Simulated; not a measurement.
B2W: the change of energy above lowest point with volume scale

Results calculated with an electronic-structure code, not measured. Free energy against uniform scaling of the volume at fixed shape and fractions; periodic cell, basis, potentials, k mesh and filling as listed.

The cell before it is scaled or strained (space group P6/mmm, No. 191):
```
cell vectors (Å)
   3.0200     0.0000     0.0000
  -1.5100     2.6154     0.0000
   0.0000     0.0000     3.0500
atoms (fractions of the cell vectors)
B   0.33333  0.66667  0.50000
B   0.66667  0.33333  0.50000
W   0.00000  0.00000  0.00000
```

Settings of every row: functional PBE; dispersion D3(BJ)+ATM; potentials norm-conserving; wave cutoff 1116 eV; density cutoff 4464 eV; k mesh 9x9x8; k shift 0x0x0; occupations fermi dirac; smearing width 0.1 eV; spin none; SCF threshold exponent -7.

Limits: coarse k mesh, up to 40 meV an atom off; no spin-orbit coupling, which can matter with elements this heavy.

| row | volume scale | V (Å³/atom) | energy above lowest point (meV/atom) |
| --- | --- | --- | --- |
| 1 | 0.9 | 7.227 | 345.8 |
| 2 | 0.925 | 7.428 | 244.6 |
| 3 | 0.95 | 7.629 | 164.1 |
| 4 | 0.975 | 7.829 | 102 |
| 5 | 1 | 8.03 | ? |
| 6 | 1.025 | 8.231 | 25.2 |
| 7 | 1.05 | 8.432 | 6.9 |
| 8 | 1.075 | 8.632 | 0 |
| 9 | 1.1 | 8.833 | 3.3 |

Question: what energy above lowest point should row 5 give?

Worked fit of energy above lowest point. Take u = (V_r/V)^(2/3) − 1 with V_r = 8.03 Å³ an atom, which is twice the finite (Eulerian) strain; such expansions in the strain, on which the Birch-Murnaghan equation of state is built, carry the rest volume and the bulk modulus. The shown rows have u = 0.07277, 0.05333, 0.03474, 0.01704, -0.01635, -0.03204, -0.04705, -0.06156. Least squares give energy above lowest point = 56.43 + 2290.2 × u + 23185 × u² meV/atom; a straight line predicts inner rows, each left out in turn, worse (root mean square 34 against 0.15 meV/atom). The rows lie off it by -0.1, 0.1, 0.1, -0.2, 0.0, 0.0, 0.0, 0.0. Its lowest point lies at u = -0.0494, or V = 8.664 Å³ an atom, and the curvature there gives the bulk modulus at fixed shape and fractions, B = (4/9)(1 + u)² E″(u)/V = 344 GPa. Letting shape and atoms relax would as a rule lower it, by much in layered, chain or molecular crystals. The withheld row has u = 0, so the fit gives 56.43 + 2290.2 × (0) + 23185 × (0)² = 56.4 meV/atom.

The calculation gave 56.4 meV/atom. The fit meets it to the printed digit.

Cost: 9 timed runs behind this (inputs of 3 atoms) took 3.8 to 4.6 s of wall time each (median 4.1 s), on one thread of Arm Neoverse V2. The hosts were shared, so the times are rough. The program was a development build.
